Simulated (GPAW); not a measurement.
# InTe (Fm-3m) in GPAW: further runs, part 2 of 2

GPAW 26.7.0.

## (4) Single point, YS-PBE0

run.py

```python
from ase.dft.bandgap import bandgap
from ase.io import read, write
from ase.parallel import parprint
from gpaw import GPAW, PW

atoms = read('InTe.cif')

calc = GPAW(mode=PW(450),
            xc='YS-PBE0',
            kpts={'size': (4, 4, 4), 'gamma': True},
            occupations={'name': 'fermi-dirac', 'width': 0.05},
            nbands=15,
            convergence={'density': 1e-05, 'energy': 1e-05},
            maxiter=60,
            txt='gpaw.txt')
atoms.calc = calc
energy = atoms.get_potential_energy()
forces = atoms.get_forces()
calc.write('gs.gpw')
write('result.traj', atoms)
parprint(f'Energy: {energy:.6f} eV')
parprint('Forces (eV/A):')
parprint(forces.round(4))
parprint('Fermi level:', round(calc.get_fermi_level(), 4), 'eV')
parprint(f'Gap: {bandgap(calc)[0]:.4f} eV, direct: {bandgap(calc, direct=True)[0]:.4f} eV')
```

InTe.cif

```cif
data_InTe
_cell_length_a 4.35577777
_cell_length_b 4.35577777
_cell_length_c 4.35577777
_cell_angle_alpha 60.00000000
_cell_angle_beta 60.00000000
_cell_angle_gamma 60.00000000
_space_group_name_H-M_alt 'P1'
_space_group_name_Hall 'P 1'
_space_group_IT_number 1
loop_
_space_group_symop_operation_xyz
'x,y,z'
loop_
_atom_site_label
_atom_site_type_symbol
_atom_site_symmetry_multiplicity
_atom_site_Wyckoff_symbol
_atom_site_fract_x
_atom_site_fract_y
_atom_site_fract_z
_atom_site_occupancy
Te1 Te 1 a 0.5000000000 0.5000000000 0.5000000000 1
In1 In 1 a 0.0000000000 0.0000000000 0.0000000000 1
```

Potentials or basis: GPAW PAW data sets (gpaw-data 1.2.1), pw.

The run is started by

```bash
OMP_NUM_THREADS=1 mpirun -n 4 gpaw python run.py
```

gpaw.txt:

```text
__  _  _
 | _ |_)|_||  |
 |__||  | ||/\| - 26.7.0

Input parameters:
  mode=PW(ecut=450.00000000000006),
  convergence={'density': 1e-05, 'energy': 1e-05},
  kpts=MonkhorstPack(size=(4, 4, 4), gamma=True),
  maxiter=60,
  nbands=15,
  occupations=Occupations(name='fermi-dirac', width=0.05),
  xc=XC(name='YS-PBE0')

Diagonalizing LCAO Hamiltonian
Converting LCAO to pw mode

                    Te

       In

Atoms  # Å, Bohr magnetons
|   | symbol |        x |        y |        z |    initial magnetic moments |
|---|--------|----------|----------|----------|-----------------------------|
| 0 |     Te | 4.355778 | 2.514809 | 1.778239 | ( 0.0000,  0.0000,  0.0000) |
| 1 |     In | 0.000000 | 0.000000 | 0.000000 | ( 0.0000,  0.0000,  0.0000) |

Unit cell  # Å
| periodic |        x |        y |        z |  lengths |    angles |
|----------|----------|----------|----------|----------|-----------|
|      yes | 4.355778 | 0.000000 | 0.000000 | 4.355778 | 60.000000 |
|      yes | 2.177889 | 3.772214 | 0.000000 | 4.355778 | 60.000000 |
|      yes | 2.177889 | 1.257405 | 3.556478 | 4.355778 | 60.000000 |

Number of symmetries: 48
Symmetry operations  # r_c * U_cc + t_c -> r_c
|    | kind |            matrix            |
|----|------|------------------------------|
|  0 |  σ   |  1, 0, 0,  1, 0,-1,  1,-1, 0 |
|  1 |  C2  |  1, 0, 0,  1,-1, 0,  1, 0,-1 |
|  2 |  E   |  1, 0, 0,  0, 1, 0,  0, 0, 1 |
|  3 |  σ   |  1, 0, 0,  0, 0, 1,  0, 1, 0 |
|  4 |  C4  |  1, 0,-1,  1, 0, 0,  1,-1, 0 |
|  5 |  S6  |  1, 0,-1,  1,-1, 0,  1, 0, 0 |
|  6 |  σ   |  1, 0,-1,  0, 1,-1,  0, 0,-1 |
|  7 |  C3  |  1, 0,-1,  0, 0,-1,  0, 1,-1 |
|  8 |  S6  |  1,-1, 0,  1, 0, 0,  1, 0,-1 |
[... 168 lines left out ...]
Occupied bands: 10
SCF iterations
|iter     | |      energy | eigst |  dens |
|---------|-|-------------|-------|-------|
|iter:   1| |-2250.947298 | -0.29 |       |
|iter:   2| |-1546.821741 | -1.64 | -0.95 |
|iter:   3| |-1546.485964 | -2.42 | -1.07 |
|iter:   4| |-1546.251944 | -2.51 | -1.27 |
|iter:   5| |-1546.243025 | -3.17 | -1.86 |
|iter:   6| |-1546.242509 | -3.86 | -2.35 |
|iter:   7| |-1546.242442 | -5.16 | -2.88 |
|iter:   8| |-1546.242431c| -5.87 | -3.36 |
|iter:   9| |-1546.242432c| -6.95 | -4.10 |
|iter:  10| |-1546.242432c| -8.68c| -4.55 |
|iter:  11| |-1546.242432c| -9.80c| -5.04c|

Converged in 11 steps
Energy contributions relative to reference atoms: (reference = -344766.103094)

Energy contributions:
  Kinetic:         169.839501
  Coulomb:        -157.056321
  Zero:              0.097266
  External:          0.000000
  Xc:              684.976614
  Entropy:          -0.006000
  Spinorbit:         0.000000
  Hybrid_Xc_Cc:     -2156.109106
  Hybrid_Xc_Vc:       -47.861145
  Hybrid_Xc_Vv:       -40.126240
  ----------------------------
  Free energy:   -1546.245433
  Extrapolated:  -1546.242432

dipole moment: (-28.198057, -16.280156, -11.511808)  # |e|*Ang

Fermi level: 8.932
Eigenvalues  # (at kpt = [0.000, 0.000, 0.000])
| band index |      eig [eV] | occ [0-2] |
|------------|---------------|-----------|
|          0 |        -8.679 |     2.000 |
|        ... |               |           |
|          2 |        -8.642 |     2.000 |
|          3 |        -8.642 |     2.000 |
|          4 |        -8.642 |     2.000 |
|          5 |        -4.499 |     2.000 |
|          6 |         7.151 |     2.000 |
|          7 |         7.588 |     2.000 |
|          8 |         7.588 |     2.000 |
|          9 |         7.588 |     2.000 |
|         10 |        15.626 |     0.000 |
|         11 |        15.626 |     0.000 |
|         12 |        15.626 |     0.000 |
|         13 |        15.774 |     0.000 |
|         14 |        15.774 |     0.000 |

No gap
No difference between direct/indirect transitions

Forces  # eV/Ang
|        x |        y |        z |
|----------|----------|----------|
| -0.00000 | -0.00000 |  0.00000 |  # Te   0
| -0.00000 |  0.00000 | -0.00000 |  # In   1

# Writing to gs.gpw (mode='')
```

stdout:

```text
Energy: -1546.242432 eV
Forces (eV/A):
[[-0. -0.  0.]
 [-0.  0. -0.]]
Fermi level: 8.9317 eV
Gap: 0.0000 eV, direct: 0.0000 eV
```

Hardware: 4 MPI ranks of Arm Neoverse V2, shared host.

What came out:

- Free energy: -1546.2454 eV
- Band gap on the k mesh: none (metal or under the smearing width)

Levels at points of the mesh, in eV from the Fermi level:
```tsv
k point	band 5	band 6	band 7	band 8	band 9	band 10	band 11
(0.00, 0.00, 0.00)	-17.57	-13.43	-1.78	-1.34	-1.34	-1.34	6.69
(0.50, 0.50, 0.00)	-17.54	-11.72	-5.14	-3.68	-3.04	-3.04	3.88
(0.50, 0.50, 0.50)	-17.56	-12.23	-7.05	-1.14	-1.14	2.15	3.06
```

Caveat: the k mesh is coarse (spacing up to 0.44 Å⁻¹), so the values aren't converged, least of all with exact exchange; exact exchange converges slowly with the k mesh, and this mesh is small; the PAW data sets were made with another functional, which shifts forces and pressure a little.

## (5) Single point, LDA, non-collinear spin, zero start, spin-orbit coupling

run.py

```python
from ase.dft.bandgap import bandgap
from ase.io import write
from ase.spacegroup import crystal
from ase.parallel import parprint
from gpaw import GPAW, PW

# Te 4b
# In 4a
atoms = crystal(['Te', 'In'],
                basis=[[0.5, 0.0, 0.0],
                       [0.0, 0.0, 0.0]],
                spacegroup=225, setting=1,  # Fm-3m
                cellpar=[6.16, 6.16, 6.16, 90.0, 90.0, 90.0],
                primitive_cell=True)

calc = GPAW(mode=PW(600),
            xc='LDA',
            kpts={'size': (3, 3, 3), 'gamma': True},
            occupations={'name': 'fermi-dirac', 'width': 0.05},
            magmoms=[[0.0, 0.0, 0.0], [0.0, 0.0, 0.0]],
            soc=True,
            symmetry='off',
            nbands=30,
            convergence={'density': 1e-05, 'energy': 1e-05},
            maxiter=150,
            txt='gpaw.txt')
atoms.calc = calc
energy = atoms.get_potential_energy()
forces = atoms.get_forces()
calc.write('gs.gpw')
write('result.traj', atoms)
parprint(f'Energy: {energy:.6f} eV')
parprint('Forces (eV/A):')
parprint(forces.round(4))
parprint('Moments:')
parprint(calc.get_non_collinear_magnetic_moments().round(3))
parprint('Fermi level:', round(calc.get_fermi_level(), 4), 'eV')
parprint(f'Gap: {bandgap(calc)[0]:.4f} eV, direct: {bandgap(calc, direct=True)[0]:.4f} eV')
```

Potentials or basis: the program's PAW data sets (release 1.2.1) made for this functional, pw.

The run is started by

```bash
OMP_NUM_THREADS=1 mpirun -n 4 gpaw python run.py
```

The run converged. Its results:

| Quantity | Value |
| --- | --- |
| Free energy | -8.0209 eV |
| Band gap on the k mesh | none (metal or under the smearing width) |
| Net moment | 0.00 μB per cell |

Levels at points of the mesh, in eV from the Fermi level:
```
           k point  band 17  band 18  band 19  band 20  band 21  band 22  band 23  band 24
(0.00, 0.00, 0.00)    -0.41    -0.41    -0.41    -0.41     5.45     5.45     6.30     6.30
```

Moments on the atoms (μB; x, y, z):
```
Te  0.00 0.00 0.00
In  0.00 0.00 0.00
```

Caveat: the k mesh is coarse (spacing up to 0.59 Å⁻¹), so the values aren't converged; this program's spin-orbit splittings come out too wide for heavy elements.

## (6) The runs side by side

```tsv
task	level	potentials or basis	spin	cell	k mesh	cutoff (eV)	maxiter	optimizer	fmax	max steps	convergence	mesh quality	gap on the mesh (eV)	pressure (GPa)	relaxed volume (Å³/atom)
relaxation of cell and atoms	revPBE+D4	the program's PAW data sets (release 1.2.1) made for this functional, pw	off	relaxed	8 × 8 × 8	600	150	BFGS	0.01 eV/Å	40	density=1e-05 forces=0.0001	not flagged	none	0.0	29.34
relaxation of cell and atoms	BLYP+D3(BJ)	PAW data sets generated in the run's folder for this functional, pw	off	relaxed	8 × 8 × 8	600	150	BFGS	0.01 eV/Å	60	density=1e-05 forces=0.0001	not flagged	none	0.0	29.98
single point	YS-PBE0	GPAW PAW data sets (gpaw-data 1.2.1), pw	off	as given	4 × 4 × 4	450	60	-	-	-	-	coarse	none	-	-
single point	LDA	the program's PAW data sets (release 1.2.1) made for this functional, pw	non-collinear, zero start, SOC	as given	3 × 3 × 3	600	150	-	-	-	-	coarse	none	-	-
```

Alike in all rows: smearing fermi-dirac 0.05 eV.

Caveats: some runs use coarse meshes; the real-space grid changes only in steps as the cell moves (some runs); pairwise dispersion overbinds metals, which lowers pressure and volume (some runs); exact exchange converges slowly with the k mesh, and this mesh is small (some runs); the PAW data sets were made with another functional, which shifts forces and pressure a little (some runs); this program's spin-orbit splittings come out too wide for heavy elements (some runs).

Absolute energies hang on the potentials; compare differences alone.
